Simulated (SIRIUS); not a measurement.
Write the native input for SIRIUS 7.12.0 that does the following.

```
Task                                        : single point
Functional                                  : PBE
Potentials or basis                         : all-electron FP-LAPW
Cutoff                                      : 211 eV
Basis                                       : apw+lo standard
k mesh                                      : 10 × 10 × 8
Occupations                                 : fermi-dirac, width 0.03 eV
Spin                                        : no spin polarisation
Muffin tin radii                            : B 1.65, Nb 2.41 bohr
Basis cutoff (gk_cutoff)                    : 3.94 1/bohr
Cutoff of density and potential (pw_cutoff) : 20 1/bohr
lmax of the basis                           : 11
lmax of density and potential               : 8
Valence relativity                          : iora
Core states                                 : B none, Nb 1s2s2p3s3p3d
Local orbitals (radial functions)           : B 11, Nb 13
Reference energy of the basis               : 0.51 Ha
Smallest sphere radius times basis cutoff   : 6.5
Start of the SCF                            : LDA density
```

The system is NbB2.

```
CELL_PARAMETERS angstrom
3.08600 0.00000 0.00000
-1.54300 2.67255 0.00000
0.00000 0.00000 3.30600
ATOMIC_POSITIONS crystal
Nb 0.00000 0.00000 0.00000
B 0.66667 0.33333 0.50000
B 0.33333 0.66667 0.50000
```

The input as run:

sirius.json

```json
{
  "control": {
    "processing_unit": "cpu",
    "std_evp_solver_name": "lapack",
    "gen_evp_solver_name": "lapack",
    "verbosity": 2,
    "print_forces": true,
    "ortho_rf": true,
    "use_second_variation": true,
    "rmt_max": 3.0,
    "num_bands_to_print": 22,
    "save_wf": true
  },
  "parameters": {
    "electronic_structure_method": "full_potential_lapwlo",
    "xc_functionals": ["XC_GGA_X_PBE", "XC_GGA_C_PBE"],
    "core_relativity": "dirac",
    "valence_relativity": "iora",
    "num_fv_states": 22,
    "smearing": "fermi_dirac",
    "smearing_width": 0.0011024797,
    "pw_cutoff": 20,
    "gk_cutoff": 3.94,
    "lmax_apw": 11,
    "lmax_rho": 8,
    "lmax_pot": 8,
    "num_mag_dims": 0,
    "auto_rmt": 0,
    "ngridk": [10, 10, 8],
    "shiftk": [0, 0, 0],
    "num_dft_iter": 80,
    "energy_tol": 1e-07,
    "density_tol": 1e-05,
    "use_symmetry": true
  },
  "settings": {"tol_ne": 1e-10},
  "iterative_solver": {"type": "exact"},
  "mixer": {"type": "anderson", "beta": 0.5, "max_history": 8},
  "unit_cell": {
    "lattice_vectors": [[5.8316948206, 0.0, 0.0], [-2.9158474103, 5.0503958618, 0.0], [0.0, 0.0, 6.247434568]],
    "atom_types": ["B", "Nb"],
    "atom_files": {"B": "B.json", "Nb": "Nb.json"},
    "atoms": {"B": [[0.6666666667, 0.3333333333, 0.5], [0.3333333333, 0.6666666667, 0.5]], "Nb": [[0.0, 0.0, 0.0]]}
  }
}
```

B.json

```json
{
  "name": "boron",
  "symbol": "B",
  "number": 5,
  "mass": 10.811,
  "rmin": 1e-06,
  "rmt": 1.65,
  "nrmt": 800,
  "rinf": 17.81,
  "core": "",
  "valence": [
    {"basis": [{"enu": 0.31, "dme": 0, "n": 0, "auto": 0}, {"enu": 0.31, "dme": 1, "n": 0, "auto": 0}]},
    {"l": 0, "n": 1, "basis": [{"enu": 0.3559, "dme": 0, "n": 0, "auto": 0}]},
    {"l": 1, "n": 2, "basis": [{"enu": 0.41, "dme": 0, "n": 0, "auto": 0}]},
    {"l": 2, "n": 3, "basis": [{"enu": 0.41, "dme": 0, "n": 0, "auto": 0}]},
    {"l": 3, "n": 4, "basis": [{"enu": 0.41, "dme": 0, "n": 0, "auto": 0}]}
  ],
  "lo": [
    {
      "l": 0,
      "basis": [{"enu": 0.3559, "dme": 0, "n": 0, "auto": 0}, {"enu": 0.3559, "dme": 1, "n": 0, "auto": 0}]
    },
    {
      "l": 0,
      "basis": [{"enu": 0.3559, "dme": 1, "n": 0, "auto": 0}, {"enu": 0.3559, "dme": 2, "n": 0, "auto": 0}]
    },
    {
      "l": 0,
      "basis": [{"enu": -6.0164, "dme": 0, "n": 1, "auto": 1}, {"enu": -6.0164, "dme": 1, "n": 1, "auto": 1}]
    },
    {
      "l": 0,
      "basis": [{"enu": 0.3559, "dme": 0, "n": 0, "auto": 0}, {"enu": 4.7636, "dme": 0, "n": 0, "auto": 0}]
    },
    {"l": 1, "basis": [{"enu": 0.41, "dme": 0, "n": 0, "auto": 0}, {"enu": 0.41, "dme": 1, "n": 0, "auto": 0}]},
    {"l": 1, "basis": [{"enu": 0.41, "dme": 1, "n": 0, "auto": 0}, {"enu": 0.41, "dme": 2, "n": 0, "auto": 0}]},
    {"l": 1, "basis": [{"enu": 0.41, "dme": 0, "n": 0, "auto": 0}, {"enu": 5.4789, "dme": 0, "n": 0, "auto": 0}]},
    {"l": 2, "basis": [{"enu": 0.41, "dme": 0, "n": 0, "auto": 0}, {"enu": 0.41, "dme": 1, "n": 0, "auto": 0}]},
    {"l": 2, "basis": [{"enu": 0.41, "dme": 1, "n": 0, "auto": 0}, {"enu": 0.41, "dme": 2, "n": 0, "auto": 0}]},
    {"l": 2, "basis": [{"enu": 0.41, "dme": 0, "n": 0, "auto": 0}, {"enu": 6.14, "dme": 0, "n": 0, "auto": 0}]},
    {"l": 3, "basis": [{"enu": 0.41, "dme": 0, "n": 0, "auto": 0}, {"enu": 0.41, "dme": 1, "n": 0, "auto": 0}]}
  ],
  "free_atom": [... radial grid and density of the free atom, the start of the SCF ...]
}
```

Nb.json

```json
{
  "name": "niobium",
  "symbol": "Nb",
  "number": 41,
  "mass": 92.90638,
  "rmin": 1e-06,
  "rmt": 2.41,
  "nrmt": 800,
  "rinf": 17.91,
  "core": "1s2s2p3s3p3d",
  "valence": [
    {"basis": [{"enu": 0.31, "dme": 0, "n": 0, "auto": 0}, {"enu": 0.31, "dme": 1, "n": 0, "auto": 0}]},
    {"l": 0, "n": 1, "basis": [{"enu": 0.41, "dme": 0, "n": 0, "auto": 0}]},
    {"l": 1, "n": 2, "basis": [{"enu": 0.41, "dme": 0, "n": 0, "auto": 0}]},
    {"l": 2, "n": 3, "basis": [{"enu": 0.41, "dme": 0, "n": 0, "auto": 0}]},
    {"l": 3, "n": 4, "basis": [{"enu": 0.41, "dme": 0, "n": 0, "auto": 0}]}
  ],
  "lo": [
    {"l": 0, "basis": [{"enu": 0.41, "dme": 0, "n": 0, "auto": 0}, {"enu": 0.41, "dme": 1, "n": 0, "auto": 0}]},
    {
      "l": 0,
      "basis": [{"enu": -1.6146, "dme": 0, "n": 4, "auto": 1}, {"enu": -1.6146, "dme": 1, "n": 4, "auto": 1}]
    },
    {
      "l": 0,
      "basis": [{"enu": -1.6146, "dme": 1, "n": 4, "auto": 1}, {"enu": 0.41, "dme": 0, "n": 0, "auto": 0}]
    },
    {"l": 0, "basis": [{"enu": 0.41, "dme": 0, "n": 0, "auto": 0}, {"enu": 3.1648, "dme": 0, "n": 0, "auto": 0}]},
    {"l": 1, "basis": [{"enu": 0.41, "dme": 0, "n": 0, "auto": 0}, {"enu": 0.41, "dme": 1, "n": 0, "auto": 0}]},
    {
      "l": 1,
      "basis": [{"enu": -0.7422, "dme": 0, "n": 4, "auto": 1}, {"enu": -0.7422, "dme": 1, "n": 4, "auto": 1}]
    },
    {
      "l": 1,
      "basis": [{"enu": -0.7422, "dme": 1, "n": 4, "auto": 1}, {"enu": 0.41, "dme": 0, "n": 0, "auto": 0}]
    },
    {"l": 1, "basis": [{"enu": 0.41, "dme": 0, "n": 0, "auto": 0}, {"enu": 3.578, "dme": 0, "n": 0, "auto": 0}]},
    {"l": 2, "basis": [{"enu": 0.41, "dme": 0, "n": 0, "auto": 0}, {"enu": 0.41, "dme": 1, "n": 0, "auto": 0}]},
    {"l": 2, "basis": [{"enu": 0.41, "dme": 1, "n": 0, "auto": 0}, {"enu": 0.41, "dme": 2, "n": 0, "auto": 0}]},
    {"l": 2, "basis": [{"enu": 0.41, "dme": 0, "n": 0, "auto": 0}, {"enu": 3.0959, "dme": 0, "n": 0, "auto": 0}]},
    {"l": 3, "basis": [{"enu": 0.41, "dme": 0, "n": 0, "auto": 0}, {"enu": 0.41, "dme": 1, "n": 0, "auto": 0}]},
    {"l": 3, "basis": [{"enu": 0.41, "dme": 0, "n": 0, "auto": 0}, {"enu": 3.4058, "dme": 0, "n": 0, "auto": 0}]}
  ],
  "free_atom": [... radial grid and density of the free atom, the start of the SCF ...]
}
```

sirius_start.json

```json
{
  "control": {
    "processing_unit": "cpu",
    "std_evp_solver_name": "lapack",
    "gen_evp_solver_name": "lapack",
    "verbosity": 1,
    "print_forces": false,
    "ortho_rf": true,
    "use_second_variation": true,
    "rmt_max": 3.0,
    "num_bands_to_print": 22,
    "save_wf": false
  },
  "parameters": {
    "electronic_structure_method": "full_potential_lapwlo",
    "xc_functionals": ["XC_LDA_X", "XC_LDA_C_PW"],
    "core_relativity": "dirac",
    "valence_relativity": "iora",
    "num_fv_states": 22,
    "smearing": "fermi_dirac",
    "smearing_width": 0.0055123983,
    "pw_cutoff": 20,
    "gk_cutoff": 3.15,
    "lmax_apw": 11,
    "lmax_rho": 8,
    "lmax_pot": 8,
    "num_mag_dims": 0,
    "auto_rmt": 0,
    "ngridk": [4, 4, 3],
    "shiftk": [0, 0, 0],
    "num_dft_iter": 30,
    "energy_tol": 0.01,
    "density_tol": 0.05,
    "use_symmetry": true
  },
  "settings": {"tol_ne": 1e-10},
  "iterative_solver": {"type": "exact"},
  "mixer": {"type": "anderson", "beta": 0.5, "max_history": 8},
  "unit_cell": {
    "lattice_vectors": [[5.8316948206, 0.0, 0.0], [-2.9158474103, 5.0503958618, 0.0], [0.0, 0.0, 6.247434568]],
    "atom_types": ["B", "Nb"],
    "atom_files": {"B": "B.json", "Nb": "Nb.json"},
    "atoms": {"B": [[0.6666666667, 0.3333333333, 0.5], [0.3333333333, 0.6666666667, 0.5]], "Nb": [[0.0, 0.0, 0.0]]}
  }
}
```

Potentials or basis: all-electron FP-LAPW, apw+lo standard.

The run is started by

```sh
$ OMP_NUM_THREADS=1 sirius.scf --input=sirius_start.json --output=start.json
$ OMP_NUM_THREADS=1 sirius.scf --input=sirius.json --output=output.json --task=1
```

It gave:

```yaml
Band_gap_on_the_k_mesh: none (metal or under the smearing width)
All_electrons_inside_the_program's_atomic_spheres: Nb 38.90; B 3.75 (radii B 1.65, Nb 2.41 bohr)
```

Wall time 78 s on 1 thread of Arm Neoverse V2, on a shared host, peak memory 0.57 GiB.
